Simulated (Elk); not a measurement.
Re in Elk: convergence with k mesh

Crystal: Re.

```
CELL_PARAMETERS angstrom
0.00000 1.97500 1.97500
1.97500 0.00000 1.97500
1.97500 1.97500 0.00000
ATOMIC_POSITIONS crystal
Re 0.00000 0.00000 0.00000
```

This isn't the form of Re at room conditions, which is hcp.

* Program: Elk 11.2.3 (patched build)
* Task: convergence study
* Functional: PBE
* Potentials or basis: APW+lo
* rgkmax: 8
* k mesh: 2 × 2 × 2
* Occupations: fermi-dirac, width 0.05 eV
* Spin: no spin polarisation

These are the settings of the first run; the series varies k mesh, with any setting tied to it.

Hardware: 2 threads of AMD EPYC 9R45 96-Core Processor (Zen 5) (shared host).

```
      k mesh  energy less the tightest run, at zero smearing (meV/atom)  SCF cycles  CPU time (s)  peak memory (GiB)
   2 × 2 × 2                                                     618.57          18           4.4               0.07
   4 × 4 × 4                                                     211.66          17           4.8               0.07
   6 × 6 × 6                                                     -25.81          17           5.8               0.07
   8 × 8 × 8                                                      25.48          17           7.5               0.07
10 × 10 × 10                                                      -9.08          17           9.9               0.07
12 × 12 × 12                                                      -5.18          16            12               0.08
14 × 14 × 14                                                       4.51          17            17               0.08
17 × 17 × 17                                                       0.00          16            23               0.08
```

Not settled before the last step: the energy (to 1 meV/atom). Meshes of other sizes hit other points, so gaps and Fermi surfaces needn't settle smoothly. The tightest run that finished is the yardstick and may itself not be fully converged.

 Spin-orbit coupling is left out, which matters for the levels of Re.
